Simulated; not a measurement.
**ThNF (R-3m): zero-pressure volume and bulk modulus with PBE + D3(BJ)-ATM**

The task here is to estimate one member of a computed series from the others.

Program: an electronic-structure code. Level of theory: DFT PBE + D3(BJ)-ATM, scalar-relativistic, plane waves, PAW. These are calculated values, not measurements.

13 further runs of the same task are left out: 13 set aside as unsound or not needed.

**Starting point**

It takes space group R-3m (No. 166, trigonal). The conventional cell has a = 4.015 Å, b = 4.015 Å, c = 20.500 Å, α = 90.00°, β = 90.00°, γ = 120.00°. Around F (site symmetry 3m) lie 4 Th at 2.62 to 2.68 Å. N (site symmetry 3m) is surrounded by 4 Th at 2.36 to 2.39 Å. Around Th (site symmetry 3m) lie 4 N at 2.36 to 2.39 Å and 4 F at 2.62 to 2.68 Å.

As a file:

```cif
data_structure
_symmetry_space_group_name_H-M 'R-3m:H'
_symmetry_Int_Tables_number 166
_cell_length_a 4.0147
_cell_length_b 4.0147
_cell_length_c 20.5003
_cell_angle_alpha 90.000
_cell_angle_beta 90.000
_cell_angle_gamma 120.000
_cell_volume 286.15
loop_
_atom_site_label
_atom_site_type_symbol
_atom_site_symmetry_multiplicity
_atom_site_Wyckoff_symbol
_atom_site_fract_x
_atom_site_fract_y
_atom_site_fract_z
_atom_site_occupancy
F1 F 6 c 0.33333 0.66667 0.79776 1
N1 N 6 c 0.66667 0.33333 0.95632 1
Th1 Th 6 c 0.00000 0.00000 0.73802 1
```

An earlier run at PBE left this cell at 15.897 Å³/atom and -0.01 GPa (6×6×6 mesh), mesh gap 2.27 eV.

Set-up of the first run:

Input file input.yaml:

```yaml
crystal:
  lattice:
    - [2.0073539627, 1.1589463507, 6.8334330206]
    - [-2.0073539627, 1.1589463507, 6.8334330206]
    - [0.0, -2.3178927014, 6.8334330206]
  atoms:
    - { symbol: F, position: [0.1310964593, 0.1310964593, 0.1310964593] }
    - { symbol: F, position: [0.8689035407, 0.8689035407, 0.8689035407] }
    - { symbol: "N", position: [0.622983204, 0.622983204, 0.622983204] }
    - { symbol: "N", position: [0.377016796, 0.377016796, 0.377016796] }
    - { symbol: Th, position: [0.7380218416, 0.7380218416, 0.7380218416] }
    - { symbol: Th, position: [0.2619781584, 0.2619781584, 0.2619781584] }
basis:
  ecutwfc: 420
  ecutrho_ratio: 4
kpoints:
  mp_grid: { grid: [6, 6, 6] }
hamiltonian:
  xc: pbe
  dispersion: d3bjatm
scf:
  occupations: { method: gaussian, width: 0.05 }
output:
  forces: true
  stress: true
  eigenvalues: true
relax:
  f_tol: 0.02
  max_steps: 40
  cell: { stress_tol: 0.2, fix: [volume] }
```

Started as:

```console
dft run input.yaml --threads 8 --pin off --max-ram 12288MiB --backend cpu --events-out ev --progress --plain --runs-dir out
```

Steps of the session up to this table: At the given cell; Stepping to 15.666 Å³/atom; Stepping to 15.637 Å³/atom; Volume × 0.98 of the new zero; Volume × 1.02 of the new zero; Volume × 1.04 of the new zero; Volume × 1.06 of the new zero.

One of the session's tables, all rows but one given; the rest of the session is left out.

It belongs to the step «Energy and pressure against volume». 

```
volume (Å³/atom)  energy (meV/atom)  pressure (GPa)
          15.324               2.82            2.96
          15.637               0.00            0.01
          15.949               2.56           -2.56
          16.262                  ?               ?
          16.575              20.54           -6.33
```

**Question.** Estimate the row for volume (Å³/atom) = 16.262.

Worked estimate for «energy (meV/atom)». A straight line through the neighbours (15.949, 2.56) and (16.575, 20.54) gives 2.56 + (20.54 − 2.56) × (16.262 − 15.949) / (16.575 − 15.949) = 11.55; a parabola fitted to 3 rows on both sides gives 9.41.

**Answer.** energy (meV/atom): 9.70; pressure (GPa): -4.70. In «energy (meV/atom)» the line misses by +1.85 and the parabola by -0.29.

Run times: 8 of the runs behind this (inputs of 6 atoms) took 2.3 to 8.2 s of wall time each (median 7.1 s), on 8 threads of Arm Neoverse V1. Among them: PBE fixed-volume relaxation, 4.3 s. The hosts were shared, and the program was a development build.
